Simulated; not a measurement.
# CaOsO3: single point with PBE

The system is CaOsO3.

```
Os Ca O
1.0
     3.95216    0.00000    0.00000
     0.00000    3.95216    0.00000
     0.00000    0.00000    3.95216
Os Ca O
1 1 3
Cartesian
  1.9761 1.9761 1.9761
  0.0000 0.0000 0.0000
  0.0000 1.9761 1.9761
  1.9761 0.0000 1.9761
  1.9761 1.9761 0.0000
```

The cell comes from a database or a generator and needn't be the stable form of this composition.

- Program: an electronic-structure code
- Task: single point
- Functional: PBE
- Potentials or basis: built-in PAW
- Cutoff: 420 eV (not typed: the program's choice for these potentials)
- k mesh: 7 × 7 × 7
- Occupations: fermi-dirac, width 0.05 eV
- Spin: no spin polarisation

```
Pressure               : -2.5 GPa
Band gap on the k mesh : none (metal or under the smearing width)
```

Levels at points of the mesh, in eV from the Fermi level:
```tsv
k point	band 20	band 21	band 22	band 23	band 24	band 25	band 26	band 27
(0.00, 0.00, 0.00)	-3.68	-2.97	-2.97	-2.97	0.59	0.59	1.96	2.07
```

Run time: 2.3 s on 2 threads of Intel(R) Xeon(R) Processor @ 2.50GHz (Skylake/Cascade Lake), with other jobs on the host, peak memory 0.36 GiB.

Caveat: the pressure holds a Pulay correction of +0.6 GPa for the finite cutoff. The run has no spin-orbit coupling, so splittings on Os are missing.
